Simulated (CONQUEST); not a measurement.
**Pb under changes of volume**

One of the cells (30.323 Å³/atom); the others are scaled copies at fixed shape and fractional positions:

```
Pb
1.0
     3.50021    0.00000    0.00000
     0.00000    3.50021    0.00000
     0.00000    0.00000    4.95004
Pb
2
Direct
  0.00000 0.00000 0.00000
  0.50000 0.50000 0.50000
```

| Property | Result |
| --- | --- |
| Program | CONQUEST 1.3 |
| Functional | LDA |
| Potentials or basis | PseudoDojo NC LDA, DZP, grid of 36 × 36 × 48 points |
| k mesh | 8 × 8 × 6 |
| Occupations | fermi-dirac, width 0.05 eV |
| Spin | no spin polarisation |

| volume (Å³/atom) | energy over the lowest point (meV/atom) | pressure (GPa) |
| --- | --- | --- |
| 28.503 | ? | ? |
| 29.110 | 0.89 | 0.4 |
| 29.716 | 0.00 | -0.1 |
| 30.323 | 2.88 | -1.2 |
| 30.929 | 9.54 | -2.2 |
| 31.535 | 19.19 | -2.7 |
| 32.142 | 30.23 | -3.1 |

What does the run at 28.503 Å³/atom give?

Energy over the lowest point 4.60 meV/atom; pressure 1.7 GPa.

Worked out: A Birch-Murnaghan fit of order 3 (a polynomial in V^(-2/3)) to the other rows has its minimum at 29.55 Å³/atom with B0 = V·E''(V) = 59 GPa (rough, since the energies scatter). It gives 7.53 meV/atom at 28.503 Å³/atom, against the run's 4.60, and -dE/dV = 2.6 GPa, against 1.7.

Energies are extrapolated to zero smearing.

Caveats: the basis of atomic orbitals isn't converged, which shifts pressures, moduli and gaps; the run breaks the cell's symmetry a little (some runs).

Time and hardware: 7 timed runs behind this (LDA equation of state) took 22 to 25 s of wall time each (median 24 s), on one thread of Intel Xeon 6975P-C (Granite Rapids). Launch command: `Conquest`. The hosts were shared, so the times are rough.
